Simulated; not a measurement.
**Two runs on TiTe**

Structure from Materials Project entry mp-567832 (possibly hypothetical), not relaxed further. The listed cell was then made from it by scaling, straining or moving an atom.

First run: DFT, PBE, all-electron PAW with datasets made for the crystal, scalar-relativistic.

Command: `dft run input.yaml --threads 1 --pin off --max-ram 4096MiB --backend cpu --events-out ev --progress --plain --runs-dir out` The run took 68 s on 1 thread of Intel(R) Xeon(R) Processor @ 2.50GHz (Skylake/Cascade Lake), on a shared host, peak memory 0.72 GiB.

```yaml
crystal:
  lattice:
    - [3.7429072084, 0.0, 0.0]
    - [-1.8714536042, 3.2414527265, 0.0]
    - [0.0, 0.0, 7.4452668688]
  atoms:
    - { symbol: Ti, position: [0.0, 0.0, 0.5] }
    - { symbol: Ti, position: [0.0, 0.0, 0.0] }
    - { symbol: Te, position: [0.6666666667, 0.3333333333, 0.25] }
    - { symbol: Te, position: [0.3333333333, 0.6666666667, 0.75] }
kpoints:
  mp_grid: { grid: [10, 10, 5] }
scf:
  occupations: { method: fermi_dirac, width: 0.03 }
hamiltonian:
  xc: pbe
  pseudopotentials: { kind: all_electron, datasets: crystal }
output:
  forces: true
  stress: true
  eigenvalues: true
  efg: { contact_densities: true }
```

Result: converged; pressure -4.46 GPa; no gap on the k mesh; 11 SCF iterations.

No spin–orbit coupling, which matters for the heavy atoms here.

The input is then changed:

```diff
@@ -13,4 +13,5 @@
 scf:
   occupations: { method: fermi_dirac, width: 0.03 }
+  lower_state_search: "off"
 hamiltonian:
   xc: pbe
@@ -21,3 +22,4 @@
   eigenvalues: true
   efg: { contact_densities: true }
+accuracy: low
```

**Question.** Predict the outcome of the changed run.

**Answer.** It was refused before any iteration. The program says:
```
Error: hamiltonian.pseudopotentials.datasets: crystal, beside a feature not held to (accuracy, as the run sets its own cutoffs) — the datasets of this kind: all_electron run are made for its crystal, and no such run has been held to what stands beside, or a reason given rules it out; change each as told or leave it out, or set another kind (and leave the keys of all_electron out)
```
